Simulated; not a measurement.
K4BeAs2: reading a single point

```yaml
crystal:
  lattice:
    - [2.85978, 4.95328, 0.00000]
    - [-2.85978, 4.95328, 0.00000]
    - [0.00000, -3.30218, 8.65882]
  atoms:
    - { symbol: Be, position: [0.00000, 0.00000, 0.00000] }
    - { symbol: K, position: [0.37615, 0.37615, 0.12845] }
    - { symbol: K, position: [0.62385, 0.62385, 0.87155] }
    - { symbol: As, position: [0.07985, 0.07985, 0.23955] }
    - { symbol: As, position: [0.92015, 0.92015, 0.76045] }
    - { symbol: K, position: [0.20833, 0.20833, 0.62499] }
    - { symbol: K, position: [0.79167, 0.79167, 0.37501] }
```

Single point with r2SCAN, no spin polarisation. Cutoff 500 eV, PAW datasets, 5×5×5 Γ-centred k mesh, fermi-dirac filling (width 0.1 eV).

Forces: Nearly at rest: the largest force is 0.008 eV/Å.
Stress: The pressure is -0.3 GPa (compression positive), so with the atoms held at these fractions the cell is close to zero pressure.
Formation energy: -0.56 eV an atom against the elements' usual phases (free molecules for gases, crystals otherwise, with no correction for O₂ or N₂), so it is bound against them; other compounds may still compete. Relaxing would lower it.
Electronic structure: The gap is 1.27 eV, indirect (the least direct gap found is 1.29 eV).

Origin: a database entry at a rescaled volume.

The run behind this (7 atoms in its input) took 2.2 min on one thread (processor not recorded). The program was a development build.
